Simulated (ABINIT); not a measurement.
# SiC (Moissanite 3C) (F-43m) in ABINIT: a series of runs

Runs on SiC (Moissanite 3C). Level: PBE. Tasks: relaxation of cell and atoms, single point.

All numbers are computed with ABINIT 10.8.3 (patched build); they aren't measurements. Logs are shortened: lines on timing, memory, paths and dates and some standing lists are left out, and cuts for length are marked. The log counts tension as positive stress, the text compression.

### 1 The structure

It takes space group F-43m (No. 216, cubic). The conventional cell has a = 4.358 Å, b = 4.358 Å, c = 4.358 Å, α = 90.00°, β = 90.00°, γ = 90.00°. Around Si (site symmetry -43m) lie 4 C at 1.89 Å. C (site symmetry -43m) is surrounded by 4 Si at 1.89 Å.

### 2 Relaxation of cell and atoms, PBE

File run.abi:

```
# Pseudopotentials
pp_dirpath "./"
pseudos "Si.GGA_PBE-JTH.xml, C.GGA_PBE-JTH.xml"

# Structure
acell 3.0815713524 3.0815713524 3.0815713524 Angstrom
rprim
     0.0000000000     0.7071067812     0.7071067812
     0.7071067812     0.0000000000     0.7071067812
     0.7071067812     0.7071067812     0.0000000000
ntypat 2
znucl 14 6
natom 2
typat 1 2
xred
     0.0000000000     0.0000000000     0.0000000000
     0.7500000000     0.7500000000     0.7500000000
chkprim 0
chksymtnons 0
tolsym 1.0e-6

# Plane-wave basis
ecut 517.016339 eV
pawecutdg 38.0
pawxcdev 0
pawovlp -1

# k points
kptopt 1
ngkpt 10 10 10
nshiftk 1
shiftk 0.0 0.0 0.0

# Exchange and correlation
ixc 11

# Bands and occupations
nband 8
occopt 3
tsmear 0.05 eV

# SCF cycle
nstep 100
tolvrs 1.0e-9

# Output
iomode 3
prtwf 0
prtden 0
prteig 0
prtebands 0
enunit 2

# Relaxation
ionmov 22
ntime 60
tolmxf 0.0002
optcell 2
dilatmx 1.08
ecutsm 0.5
```

Potentials or basis: JTH PAW PBE v2.0.

The run is started by

```sh
$ abinit run.abi > log 2>&1
```

run.abo:

```text
.Version 10.8.3 of ABINIT
 Symmetries : space group F-4 3 m (#216); Bravais cF (face-center cubic)
================================================================================
 Values of the parameters that define the memory need of the present run
     intxc =       0    ionmov =      22      iscf =      17    lmnmax =       8
     lnmax =       4     mgfft =      27  mpssoang =       2    mqgrid =    3001
     natom =       2  nloc_mem =       2    nspden =       1   nspinor =       1
    nsppol =       1      nsym =      24    n1xccc =       1    ntypat =       2
    occopt =       3   xclevel =       2
       mpw =         704          nfft =       19683          nkpt =          47
 PAW method is used; the additional fine FFT grid is defined by:
   mgfftf=        36    nfftf =     46656
================================================================================
================================================================================

--------------------------------------------------------------------------------
------------- Echo of variables that govern the present computation ------------
--------------------------------------------------------------------------------
 -outvars: echo values of preprocessed input variables --------
            acell      5.8233258935E+00  5.8233258935E+00  5.8233258935E+00 Bohr
              amu      2.80855000E+01  1.20110000E+01
          chkprim           0
      chksymtnons           0
          dilatmx      1.08000000E+00
             ecut      1.90000000E+01 Hartree
           ecutsm      5.00000000E-01 Hartree
           enunit           2
           ionmov          22
              ixc          11
         kptrlatt       10    0    0      0   10    0      0    0   10
          kptrlen      5.82332589E+01
            natom           2
            nband           8
            ngfft          27      27      27
          ngfftdg          36      36      36
             nkpt          47
            nstep         100
             nsym          24
            ntime          60
           ntypat           2
           occopt           3
          optcell           2
        pawecutdg      3.80000000E+01 Hartree
          pawovlp     -1.0000000000E+00
         pawxcdev           0
           prtden           0
        prtebands           0
           prteig           0
            prtwf           0
            rprim      0.0000000000E+00  7.0710678120E-01  7.0710678120E-01
                       7.0710678120E-01  0.0000000000E+00  7.0710678120E-01
                       7.0710678120E-01  7.0710678120E-01  0.0000000000E+00
          spgroup         216
           tolmxf      2.00000000E-04
           tolsym      1.00000000E-06
           tolvrs      1.00000000E-09
           tsmear      1.83746611E-03 Hartree
            typat      1  2
           useylm           1
           xangst      0.0000000000E+00  0.0000000000E+00  0.0000000000E+00
                       3.2685000001E+00  3.2685000001E+00  3.2685000001E+00
            xcart      0.0000000000E+00  0.0000000000E+00  0.0000000000E+00
                       6.1765698426E+00  6.1765698426E+00  6.1765698426E+00
             xred      0.0000000000E+00  0.0000000000E+00  0.0000000000E+00
                       7.5000000000E-01  7.5000000000E-01  7.5000000000E-01
            znucl       14.00000    6.00000

================================================================================

 chkinp: Checking input parameters for consistency.

================================================================================
== DATASET  1 ==================================================================

--- !DatasetInfo
iteration_state: {dtset: 1, }
dimensions: {natom: 2, nkpt: 47, mband: 8, nsppol: 1, nspinor: 1, nspden: 1, mpw: 704, }
cutoff_energies: {ecut:  19.0, pawecutdg:  38.0, }
electrons: {nelect:   8.00000000E+00, charge:   0.00000000E+00, occopt:   3.00000000E+00, tsmear:   1.83746611E-03, }
meta: {optdriver: 0, ionmov: 22, optcell: 2, iscf: 17, paral_kgb: 0, }
...

 Exchange-correlation functional for the present dataset will be:
  GGA: Perdew-Burke-Ernzerhof functional - ixc=11
  J.P.Perdew, K.Burke, M.Ernzerhof, PRL 77, 3865 (1996)

 Real(R)+Recip(G) space primitive vectors, cartesian coordinates (Bohr,Bohr^-1):
 R(1)=  0.0000000  4.1177132  4.1177132  G(1)= -0.1214266  0.1214266  0.1214266
[... 217 lines left out ...]
  4.12912925071831E+00  4.12912925071831E+00  0.00000000000000E+00
 Unitary Cell Volume (ucvol) [Bohr^3]=  1.40800899086445E+02
 Angles (23,13,12)= [degrees]
  6.00000000000000E+01  6.00000000000000E+01  6.00000000000000E+01
 Lengths [Bohr]
  5.83947058715729E+00  5.83947058715729E+00  5.83947058715729E+00
 Stress tensor in cartesian coordinates (strten) [Ha/bohr^3]
 -3.11994327629691E-05  0.00000000000000E+00  0.00000000000000E+00
  0.00000000000000E+00 -3.11994327629695E-05  0.00000000000000E+00
  0.00000000000000E+00  0.00000000000000E+00 -3.11994327629695E-05
 Total energy (etotal) [Ha]= -9.74882646307483E+00

 Difference of energy with previous step (new-old):
           Absolute (Ha)=-8.67211E-05
           Relative     =-8.89558E-06

--- Iteration: ( 3/60) Internal Cycle: (1/1)
--------------------------------------------------------------------------------

---SELF-CONSISTENT-FIELD CONVERGENCE--------------------------------------------
[... 74 lines left out ...]
 Real space primitive translations (rprimd) [bohr]
  0.00000000000000E+00  4.13502127312827E+00  4.13502127312827E+00
  4.13502127312827E+00  0.00000000000000E+00  4.13502127312827E+00
  4.13502127312827E+00  4.13502127312827E+00  0.00000000000000E+00
 Unitary Cell Volume (ucvol) [Bohr^3]=  1.41404503157629E+02
 Angles (23,13,12)= [degrees]
  6.00000000000000E+01  6.00000000000000E+01  6.00000000000000E+01
 Lengths [Bohr]
  5.84780316515926E+00  5.84780316515926E+00  5.84780316515926E+00
 Stress tensor in cartesian coordinates (strten) [Ha/bohr^3]
  8.10380764160179E-08  0.00000000000000E+00  0.00000000000000E+00
  0.00000000000000E+00  8.10380764160179E-08  0.00000000000000E+00
  0.00000000000000E+00  0.00000000000000E+00  8.10380764164516E-08
 Total energy (etotal) [Ha]= -9.74883582172722E+00

 Difference of energy with previous step (new-old):
           Absolute (Ha)=-9.35865E-06
           Relative     =-9.59977E-07

 At Broyd/MD step   3, gradients are converged :
  max grad (force/stress) = 8.1038E-06 < tolmxf= 2.0000E-04 ha/bohr (free atoms)

================================================================================

 ----iterations are completed or convergence reached----

 Mean square residual over all n,k,spin=   10.145E-13; max=  17.799E-11
 reduced coordinates (array xred) for    2 atoms
       0.000000000000      0.000000000000     -0.000000000000
       0.750000000000      0.750000000000      0.750000000000
 rms dE/dt=  4.2574E-28; max dE/dt=  5.3853E-28; dE/dt below (all hartree)
    1       0.000000000000      0.000000000000     -0.000000000000
    2      -0.000000000000     -0.000000000000      0.000000000000

 cartesian coordinates (angstrom) at end:
    1      0.00000000000000     0.00000000000000     0.00000000000000
    2      3.28223853428118     3.28223853428118     3.28223853428118

 cartesian forces (hartree/bohr) at end:
    1      0.00000000000000     0.00000000000000    -0.00000000000000
    2     -0.00000000000000    -0.00000000000000     0.00000000000000
 frms,max,avg= 9.3518680E-29 1.4651561E-28   0.000E+00  0.000E+00  0.000E+00 h/b

 cartesian forces (eV/Angstrom) at end:
    1      0.00000000000000     0.00000000000000    -0.00000000000000
    2     -0.00000000000000    -0.00000000000000     0.00000000000000
 frms,max,avg= 4.8089239E-27 7.5341357E-27   0.000E+00  0.000E+00  0.000E+00 e/A
 length scales=  5.847803165159  5.847803165159  5.847803165159 bohr
              =  3.094524166749  3.094524166749  3.094524166749 angstroms
 Fermi (or HOMO) energy (hartree) =   0.30580   Average Vxc (hartree)=  -0.41861
 Eigenvalues (hartree) for nkpt=  47  k points:
 kpt#   1, nband=  8, wtk=  0.00100, kpt=  0.0000  0.0000  0.0000 (reduced coord)
  -0.28360    0.27988    0.27988    0.27988    0.50178    0.54390    0.54390    0.54390
      occupation numbers for kpt#   1
   2.00000    2.00000    2.00000    2.00000    0.00000    0.00000    0.00000    0.00000
 prteigrs : prtvol=0 or 1, do not print more k-points.

 Fermi (or HOMO) energy (eV) =   8.32113   Average Vxc (eV)= -11.39085
 Eigenvalues (   eV  ) for nkpt=  47  k points:
 kpt#   1, nband=  8, wtk=  0.00100, kpt=  0.0000  0.0000  0.0000 (reduced coord)
  -7.71718    7.61594    7.61594    7.61594   13.65403   14.80017   14.80017   14.80017
 prteigrs : prtvol=0 or 1, do not print more k-points.

--- !EnergyTerms
iteration_state     : {dtset: 1, itime: 3, icycle: 1, }
comment             : Components of total free energy in Hartree
kinetic             :  5.04890607132434E+00
hartree             :  1.17695680723606E+00
xc                  : -4.61373950245543E+00
Ewald energy        : -1.04218047518127E+01
psp_core            :  5.15205685817228E-01
local_psp           : -4.04464999363792E+00
PAW spherical_terms :  2.59028963459248E+00
internal            : -9.74883604893592E+00
'-kT*entropy'       : -5.23175202551063E-10
total_energy        : -9.74883604945910E+00
total_energy_eV     : -2.65279343190575E+02
...

--- !EnergyTermsDC
iteration_state     : {dtset: 1, itime: 3, icycle: 1, }
comment             : '"Double-counting" decomposition of free energy'
band_energy         :  5.09324755573603E-01
Ewald energy        : -1.04218047518127E+01
psp_core            :  5.15205685817228E-01
xc_dc               : -1.76220970098614E+00
PAW spherical_terms :  1.41064819020394E+00
internal            : -9.74883582120405E+00
'-kT*entropy'       : -5.23175202551063E-10
total_energy_dc     : -9.74883582172722E+00
total_energy_dc_eV  : -2.65279336993675E+02
...

--- !EnergyTermsWithPAWCore
iteration_state     : {dtset: 1, itime: 3, icycle: 1, }
comment             : 'Components of total free energy, including PAW core contributions'
Total energy        : -3.28154914804813E+02
Total energy DC     : -3.28154914577081E+02
Total energy (eV)   : -8.92955013527075E+03
Total energy DC (eV): -8.92955012907385E+03
...

 Cartesian components of stress tensor (hartree/bohr^3)
  sigma(1 1)=  8.10380764E-08  sigma(3 2)=  0.00000000E+00
  sigma(2 2)=  8.10380764E-08  sigma(3 1)=  0.00000000E+00
  sigma(3 3)=  8.10380764E-08  sigma(2 1)=  0.00000000E+00

-Cartesian components of stress tensor (GPa)         [Pressure= -2.3842E-03 GPa]
- sigma(1 1)=  2.38422252E-03  sigma(3 2)=  0.00000000E+00
- sigma(2 2)=  2.38422252E-03  sigma(3 1)=  0.00000000E+00
- sigma(3 3)=  2.38422252E-03  sigma(2 1)=  0.00000000E+00

== END DATASET(S) ==============================================================
================================================================================

 -outvars: echo values of variables after computation  --------
            acell      5.8478031652E+00  5.8478031652E+00  5.8478031652E+00 Bohr
           etotal     -9.7488358217E+00
            fcart      4.8838537555E-29  4.8838537555E-29 -1.4651561266E-28
                      -4.8838537555E-29 -4.8838537555E-29  1.4651561266E-28
            rprim      0.0000000000E+00  7.0710678119E-01  7.0710678119E-01
                       7.0710678119E-01  0.0000000000E+00  7.0710678119E-01
                       7.0710678119E-01  7.0710678119E-01  0.0000000000E+00
           strten      8.1038076416E-08  8.1038076416E-08  8.1038076416E-08
                       0.0000000000E+00  0.0000000000E+00  0.0000000000E+00
           xangst      6.9728993195E-44  6.9728993195E-44  4.6286070175E-28
                       3.2822385343E+00  3.2822385343E+00  3.2822385343E+00
             xred      1.0576486830E-28  1.0576486830E-28 -1.0576486830E-28
                       7.5000000000E-01  7.5000000000E-01  7.5000000000E-01
 Calculation completed.
```

Wall time 26 s (1 thread of Arm Neoverse V1, shared host); peak memory 0.08 GiB.

What came out:

| Item | Value |
| --- | --- |
| Free energy | -265.2793 eV |
| Relaxed volume | 10.48 Å³/atom |
| Relaxed cell | a = 3.095 Å, b = 3.095 Å, c = 3.095 Å, α = 60.00°, β = 60.00°, γ = 60.00° |
| Space group after relaxing (to 0.05 Å) | F-43m (No. 216) |
| Energy gained by relaxing | 1.3 meV/atom |
| Ionic steps | 3 |
| Pressure after relaxing | 0.0 GPa |
| Band gap on the k mesh | 1.37 eV, indirect (least direct gap 4.56 eV) |
| Valence electrons inside the program's atomic spheres | Si 1.67; C 2.57 |

The path:
| step | energy change (eV) | largest force (eV/Å) | pressure (GPa) | volume (Å³) |
| --- | --- | --- | --- | --- |
| 1 | 0.0000 | 0.0000 | 2.72 | 20.69 |
| 2 | -0.0024 | 0.0000 | 0.92 | 20.86 |
| 3 | -0.0026 | 0.0000 | 0.00 | 20.95 |

Final structure:
```
Si C
1.0
     0.00000    2.18816    2.18816
     2.18816    0.00000    2.18816
     2.18816    2.18816    0.00000
Si C
1 1
Direct
  0.00000 0.00000 0.00000
  0.75000 0.75000 0.75000
```

Levels at points of the mesh, in eV from the valence-band top:
```csv
k point,band 2,band 3,band 4,band 5,band 6,band 7
"(0.00, 0.00, 0.00)",0.00,0.00,0.00,6.04,7.18,7.18
"(0.50, 0.00, 0.00)",-8.49,-1.07,-1.07,5.31,7.19,7.19
"(0.50, 0.50, 0.00)",-7.79,-3.19,-3.19,1.37,4.28,13.95
```

### 3 Single point, PBE

File run.abi:

```
# Pseudopotentials
pp_dirpath "./"
pseudos "Si_ONCV_PBE-1.2.upf, C_ONCV_PBE-1.2.upf"

# Structure
acell 3*1.0 Angstrom
rprim
     0.0000000000     2.1790000000     2.1790000000
     2.1790000000     0.0000000000     2.1790000000
     2.1790000000     2.1790000000     0.0000000000
ntypat 2
znucl 14 6
natom 2
typat 1 2
xred
     0.0000000000     0.0000000000     0.0000000000
     0.7500000000     0.7500000000     0.7500000000

# Plane-wave basis
ecut 816.341587 eV

# k points
kptopt 1
ngkpt 8 8 8
nshiftk 1
shiftk 0.0 0.0 0.0

# Exchange and correlation
ixc 11

# Bands and occupations
nband 6
occopt 1

# SCF cycle
nstep 100
tolvrs 1.0e-10
diemac 6.0

# Output
iomode 3
prtwf 0
prteig 0
prtebands 0
enunit 2
prtden 1
prtvha 1
prtvclmb 1
prtpot 1
prtelf 1
```

Potentials or basis: SG15 NC PBE v1.2.

The run is started by

```sh
$ mpirun --bind-to none -np 8 abinit run.abi > log 2>&1
```

It took 1.7 s on 8 MPI ranks of Arm Neoverse V1, shared host; peak memory 0.48 GiB.

It converged, with:

```yaml
Free_energy: -262.7823 eV
Band_gap_on_the_k_mesh: 1.38 eV, indirect (least direct gap 4.53 eV)
Valence_electrons_inside_the_program's_atomic_spheres: Si 1.97; C 4.26
```

Levels at points of the mesh, in eV from the valence-band top:
```
           k point  band 1  band 2  band 3  band 4  band 5  band 6
(0.00, 0.00, 0.00)  -15.37    0.00    0.00    0.00    6.25    7.37
(0.50, 0.00, 0.00)  -11.80   -8.50   -1.04   -1.04    5.45    7.26
(0.50, 0.50, 0.00)  -10.35   -7.77   -3.15   -3.15    1.38    4.34
```

Caveat: the cutoff is too short for stress, so the log's stress isn't used. A k mesh can miss the band edges.
